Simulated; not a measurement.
## InGaAs2: opening a crack plane

InGaAs2, P-4m2, a = 4.153 Å, c = 5.922 Å. The structure is a Materials Project entry; whether it is the stable form wasn't checked. The program: r2SCAN, PAW, 500 eV, Γ-centred 8×8×3 mesh on 8 atoms, Gaussian smearing 0.03 eV; no spin polarisation. One cut on (001) per cell of 8 atoms is opened rigidly by x, between planes of As and In that stand 1.60 Å apart; y is the energy per area (17.250 Å², 1 eV/Å² = 16.02 J/m²).

| x (Å) | y (J/m²) |
| --- | --- |
| 0.00 | 0.000 |
| 0.50 | ? |
| 1.00 | 1.581 |
| 2.00 | 2.755 |
| 3.00 | 3.062 |
| 6.00 | 3.161 |

Question: Fit the universal binding curve y = W[1 − (1 + x/l) e^(−x/l)] to the other rows, give the peak stress, and predict the missing value.

Answer: Least squares gives W = 3.18 J/m² and l = 0.589 Å. The stress dy/dx peaks at x = l with W/(e l) = 19.9 GPa, for rigid faces. At x = 0.50: x/l = 0.849, y = 0.664 J/m². The run gave 0.555 J/m², so the fit is 0.109 J/m² too high, 3.4 % of the span of the series, against an rms of 0.027 J/m² on the fitted rows. One length l has to serve both the bottom of the well and the tail, and here they ask for different ones. The records add, with no proof that it causes the miss: the gap is closed there and open in the run one row up.

Cost: 6 runs of about 11 core-minutes in all, on Intel Xeon Platinum 8488C (Sapphire Rapids) (shared hosts).